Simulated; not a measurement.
**CoO (Fm-3m)**

All numbers are calculated (r²SCAN+U, U_eff = 4.0 eV (Dudarev form) on Co d, fully localised double counting, collinear spin, scalar-relativistic, 500 eV, PAW set soft_2 (made for PBE), 8×8×8 mesh, Gaussian smearing of 0.05 eV) with a plane-wave PAW code.

```xyz
2
Lattice="0.0000 2.1315 2.1315 2.1315 0.0000 2.1315 2.1315 2.1315 0.0000" Properties=species:S:1:pos:R:3 pbc="T T T"
Co    0.0000    0.0000    0.0000
O     2.1315    2.1315    2.1315
```

The structure is that of a cell as deposited in COD, unrelaxed.

Cell and atoms stay fixed. Atoms count from 1 in the text and from 0 in parts of the program's output.

Two runs on this cell converged from different starts. The ends of their outputs, energies left out (λ are the eigenvalues of a shell's occupation matrix):

Run A:

```
Magnetization: 3.0000 μB (13.0000 up, 10.0000 down)
Absolute magnetization: 3.0100 μB (∫|ρ↑−ρ↓|, with the PAW one-centre terms)
Per-site moments (μB) at R_I (Å): [(2.66613, 0.87924), (0.18257, 0.87924)]
Fermi energy:    14.003582 eV
--- Stress (GPa, compression-positive) ---
        3.921083      -0.890996      -0.890996
       -0.890996       3.921083      -0.890996
       -0.890996      -0.890996       3.921083
  P = ⅓ Tr σ = 3.9211 GPa (39.211 kbar)
--- Löwdin populations: 2 sites ---
  site symbol       q [e]    m [muB]
     0     Co     15.7217     2.7640
     1      O      7.1522     0.2318
--- Occupation matrices: 1 shell (run DFT+U table (all-electron-ortho-atomic); ε = 3.58e-3) ---
  Co0 d_3D up     Tr n = 4.9913  λ = 0.997 0.997 0.999 0.999 1.000
  Co0 d_3D dn     Tr n = 2.2285  λ = 0.037 0.102 0.102 0.994 0.994
```

Run B:

```
Magnetization: 3.0000 μB (13.0000 up, 10.0000 down)
Absolute magnetization: 3.0041 μB (∫|ρ↑−ρ↓|, with the PAW one-centre terms)
Per-site moments (μB) at R_I (Å): [(2.67690, 0.87924), (0.07703, 0.87924)]
Entropy (-TS):   -0.000021 eV (-0.011 meV/atom)
Fermi energy:    14.651662 eV
--- Stress (GPa, compression-positive) ---
       35.404036       0.000000       0.000000
        0.000000      35.404036       0.000000
        0.000000       0.000000      35.404036
  P = ⅓ Tr σ = 35.4040 GPa (354.040 kbar)
--- Löwdin populations: 2 sites ---
  site symbol       q [e]    m [muB]
     0     Co     15.6144     2.9069
     1      O      7.2372     0.0904
--- Occupation matrices: 1 shell (run DFT+U table (all-electron-ortho-atomic); ε = 1.37e-3) ---
  Co0 d_3D up     Tr n = 4.9910  λ = 0.996 0.996 1.000 1.000 1.000
  Co0 d_3D dn     Tr n = 2.1020  λ = 0.038 0.038 0.038 0.994 0.994
```

Task: Which run lies higher in energy, by how much, and why?

Result: Run B, by 942.8 meV/atom. Run B has 7 d electrons in filled orbitals, 3 of them unpaired, the high-spin filling, a gap of 0.16 eV; run A has 7 d electrons in filled orbitals, 3 of them unpaired, the high-spin filling, a gap of 2.07 eV and a whole-number cell moment of 3 μB, as a collinear insulator must have. Run B kept 48 symmetry operations, run A 12. Both fill the same number of orbitals in each spin, so they differ in which orbitals are filled. With J = 0 the Hubbard energy is (U/2) Σ λ(1 − λ), a penalty on fractional natural occupations. The sums Σ λ(1 − λ) over the cell's shells are 0.24 for run A and 0.13 for run B, which at U/2 = 2.00 eV give 0.48 and 0.26 eV per cell. Of the difference of 1.89 eV per cell, the Hubbard term gives -0.22 eV and all other terms 2.10 eV, so the other terms decide the order against the Hubbard term. The other terms are taken on each state's own density, so they aren't the result of a run without U.

With one Co ion in the cell, Co moments can't oppose each other.

In the lower state the fixed cell carries a pressure of 3.9 GPa (the cell is smaller than this level of theory would relax to); relaxing would change energies and could change the order of close states.

Run B started from: random orbitals: single harmonics, high spin, moments Co1 3.00 μB, occupations held for 5 iterations. Run A started from atoms, default search, moments Co1 3.00 μB. At this level the cell was started in 11 ways. Run A holds the lowest state found for this cell, which doesn't make it the ground state. U is one value of a scan, not fitted to this compound, so the states needn't resemble the real material's. Gaps are Kohn–Sham gaps over the k-mesh alone and may be smaller between its points.

Time and hardware: 11 timed runs behind this (inputs of 2 atoms) needed 3.5 s to 1.9 min of wall time each (median 30 s), on 2 threads of Arm Neoverse V2. Launch command: `dft run input.yaml --threads 2 --pin off --max-ram 3072MiB --backend cpu --events-out ev --progress --plain --runs-dir out`. The hosts were shared, so the times are rough. The program was a development build.
